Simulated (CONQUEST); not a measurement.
The system is MoP.

```
Mo P
1.0
     3.19100    0.00000    0.00000
     0.00000    3.22300    0.00000
     0.00000    0.00000    5.58240
Mo P
2 2
Cartesian
  0.0000 0.0000 0.0000
  0.0000 1.6115 2.7912
  1.5955 0.0000 1.8608
  1.5955 1.6115 4.6520
```

Base run:

```yaml
Program: CONQUEST 1.3
Functional: PBE
Potentials_or_basis: PseudoDojo NC PBE, SZ, grid cutoff 120 Ha
k_mesh: 8 × 8 × 5
Occupations: fermi-dirac, width 0.05 eV
Spin: no spin polarisation
```

Its results: band gap on the k mesh none (metal or under the smearing width); pressure 27.4 GPa; largest force 0.020 eV/Å.

**Question.** The run is repeated on the same cell with these changes: potentials or basis from PseudoDojo NC PBE, SZ, grid cutoff 120 Ha to PseudoDojo NC PBE, DZ, grid cutoff 120 Ha. What comes out?

**Answer.** Band gap on the k mesh none (metal or under the smearing width); pressure 16.3 GPa; largest force 0.016 eV/Å.

Caveats: the atomic basis is small; so large a pressure means that the cell lies far from this level's equilibrium, or that cutoff or potentials fall short; the basis of atomic orbitals isn't converged, which shifts pressures, moduli and gaps; the box holds several primitive cells, so bands are folded and the points are those of the box's own zone (some runs).

Cost: of two timed runs behind this (PBE single point), the shorter took 24 s of wall time and the longer 60 s, on one thread of Intel Xeon Platinum 8488C (Sapphire Rapids). Launch command: `OMP_NUM_THREADS=1 Conquest`. The hosts were shared with other jobs, which can slow a run.
